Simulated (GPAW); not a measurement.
Runs of GPAW 26.7.0 on BP. It takes space group F-43m (No. 216, cubic). The conventional cell has a = 4.538 Å, b = 4.538 Å, c = 4.538 Å, α = 90.00°, β = 90.00°, γ = 90.00°. P (site symmetry -43m) has 4 B at 1.97 Å as nearest neighbours. B (site symmetry -43m) is surrounded by 4 P at 1.97 Å. 

```tsv
task	level	potentials or basis	cell	k mesh	cutoff (eV)	smearing	optimizer	fmax	max steps	convergence	older calculator (legacy_gpaw)	mesh quality	gap on the mesh (eV)	pressure (GPa)	V0 of scaled cells (Å³/atom)	relaxed volume (Å³/atom)	B0 (GPa)
equation of state	PBE	PAW data sets generated in the run's folder for this functional, pw	as given	10 × 10 × 10	800	fermi-dirac 0.05 eV	-	-	-	-	-	not flagged	-	-	(b)	-	162
relaxation of cell and atoms	RPBE+D3(BJ)	the program's PAW data sets (release 1.2.1) made for this functional, pw	relaxed	10 × 10 × 10	800	fermi-dirac 0.05 eV	LBFGS	0.02 eV/Å	100	density=1e-05 forces=0.0001	-	not flagged	1.12	-0.1	-	10.63	-
equation of state	optB88-vdW	GPAW PAW data sets (gpaw-data 1.2.1), pw	as given	10 × 10 × 10	800	fermi-dirac 0.05 eV	-	-	-	-	yes	not flagged	-	-	11.84	-	160
relaxation of cell and atoms	PBEsol+D4	PAW data sets generated in the run's folder for this functional, pw	relaxed	10 × 10 × 10	800	fermi-dirac 0.05 eV	BFGS	0.02 eV/Å	60	density=1e-05 forces=0.0001	-	not flagged	1.10	0.1	-	11.37	-
band structure	revTPSS	GPAW PAW data sets (gpaw-data 1.2.1), pw	as given	10 × 10 × 10	800	fermi-dirac 0.05 eV	-	-	-	-	-	not flagged	1.18	-0.4	-	-	-
equation of state	LDA	the program's PAW data sets (release 1.2.1) made for this functional, pw	as given	10 × 10 × 10	800	fermi-dirac 0.05 eV	-	-	-	-	-	not flagged	-	-	11.34	-	176
equation of state	PBE	JTH PAW 2.0, PBE, pw	as given	10 × 10 × 10	800	fermi-dirac 0.05 eV	-	-	-	-	-	not flagged	-	-	11.74	-	163
Born charges	PBE+D3(BJ)+ATM	GPAW PAW data sets (gpaw-data 1.2.1), pw	relaxed	6 × 6 × 6	680	fermi-dirac 0.01 eV	-	-	-	density=1e-06 eigenstates=1e-09	-	coarse	(a)	0.0	-	-	-
band structure	mBEEF	GPAW PAW data sets (gpaw-data 1.2.1), pw	as given	10 × 10 × 10	800	fermi-dirac 0.05 eV	-	-	-	-	-	not flagged	1.62	-1.6	-	-	-
relaxation of cell and atoms	PBEsol	PAW data sets generated in the run's folder for this functional, pw	relaxed	10 × 10 × 10	800	fermi-dirac 0.05 eV	BFGS	0.02 eV/Å	60	density=1e-05 forces=0.0001	-	not flagged	1.12	0.0	-	11.56	-
equation of state	BLYP+D3	PAW data sets generated in the run's folder for this functional, pw	as given	10 × 10 × 10	800	fermi-dirac 0.05 eV	-	-	-	-	-	not flagged	-	-	11.85	-	156
```

Alike in all rows: no spin polarisation.

Question: Estimate the missing entries.

Answer: (a) 1.30; (b) 11.79.

Caveats: the real-space grid changes only in steps as the cell moves (some runs); the PAW data sets were made with another functional, which shifts forces and pressure a little (some runs); the program truncates these outside data sets (some runs); the cutoff is short for stress and forces, so pressures can be off by a GPa or more (some runs); the LO-TO splitting is left out (some runs).

A k mesh can miss the band edges.

Not every run made on this cell is shown here.

Cost: 11 timed runs behind this (inputs of 2 atoms) took 41 s to 2.7 min of wall time each (median 57 s), on one thread of various AMD EPYC, Arm Neoverse and Intel Xeon processors. For example: optB88-vdW equation of state, 49 s; mBEEF band structure, 55 s; LDA equation of state, 55 s; PBE equation of state (2 runs), 41 to 79 s each; BLYP+D3 equation of state, 88 s; PBEsol+D4 cell relaxation, 2.1 min. The times give a sense of scale, and aren't a controlled comparison. The hosts were shared, so the times are rough.
